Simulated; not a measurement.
The system is CrSBr.

```
Br Cr S
1.0
     3.54046    0.00000    0.00000
     0.00000    4.75547    0.00000
     0.00000    0.00000    8.39404
Br Cr S
2 2 2
Direct
  0.50000 0.50000 0.33404
  0.00000 0.00000 0.66596
  0.00000 0.50000 0.12126
  0.50000 0.00000 0.87874
  0.00000 0.00000 0.07050
  0.50000 0.50000 0.92950
```

The cell is a database's computed one.

| Quantity | Value |
| --- | --- |
| Program | unnamed code |
| Task | relaxation of cell and atoms |
| Functional | LDA |
| Potentials or basis | built-in PAW |
| Cutoff | 420 eV (not typed: the program's choice for these potentials) |
| k mesh | 8 × 6 × 3 |
| Occupations | fermi-dirac, width 0.05 eV |
| Spin | collinear spin, ferromagnetic start |
| Starting moments | [0.0, 0.0, 3.0, 3.0, 0.0, 0.0] μB |
| Hubbard terms | Cr d U = 4 eV |

At the start: volume 23.55 Å³/atom.

Task: Where does the relaxation end?

Result: It ends after 10 steps and the volume is 21.38 Å³/atom (-9.2 %); space group Pmmn (No. 59, to 0.05 Å); moment 6.00 μB per cell.

The path:
| step | energy change (eV) | largest force (eV/Å) | volume (Å³) |
| --- | --- | --- | --- |
| 1 | 0.0000 | 0.1830 | 141.33 |
| 2 | -0.0522 | 0.1009 | 133.48 |
| 3 | -0.0677 | 0.0764 | 128.35 |
| 4 | -0.0703 | 0.0899 | 128.26 |
| 5 | -0.0717 | 0.0391 | 128.21 |
| 6 | -0.0718 | 0.0079 | 128.54 |
| 7 | -0.0692 | 0.0082 | 128.54 |
| 8 | -0.0694 | 0.0005 | 128.29 |
| 9 | -0.0693 | 0.0005 | 128.29 |
| 10 | -0.0693 | 0.0005 | 128.29 |

Final structure:
```
Br Cr S
1.0
     3.51478    0.00000    0.00000
     0.00000    4.69833    0.00000
     0.00000    0.00000    7.76881
Br Cr S
2 2 2
Direct
  0.50000 0.50000 0.35763
  0.00000 0.00000 0.64237
  0.00000 0.50000 0.13138
  0.50000 0.00000 0.86862
  0.00000 0.00000 0.07479
  0.50000 0.50000 0.92521
```

Caveat: the magnetic or orbital state may not be the lowest; the plane-wave basis is chosen anew once the cell has moved, so the energies of steps on either side of that aren't comparable; only a ferromagnetic start was run, and an antiferromagnetic order may lie lower in energy; the PAW data sets come from PBE, with cores solved anew for the run's functional, which leaves a small shift of forces and pressure.

The LDA+U cell relaxation behind this (6 atoms in its input) took 3.5 min of wall time on 2 threads of Arm Neoverse V1, with a peak memory of 0.79 GiB. Command: `dft run input.yaml --threads 2 --pin off --max-ram 5632MiB --backend cpu --events-out ev --progress --plain --runs-dir out`. The host was shared, and the program was a development build.
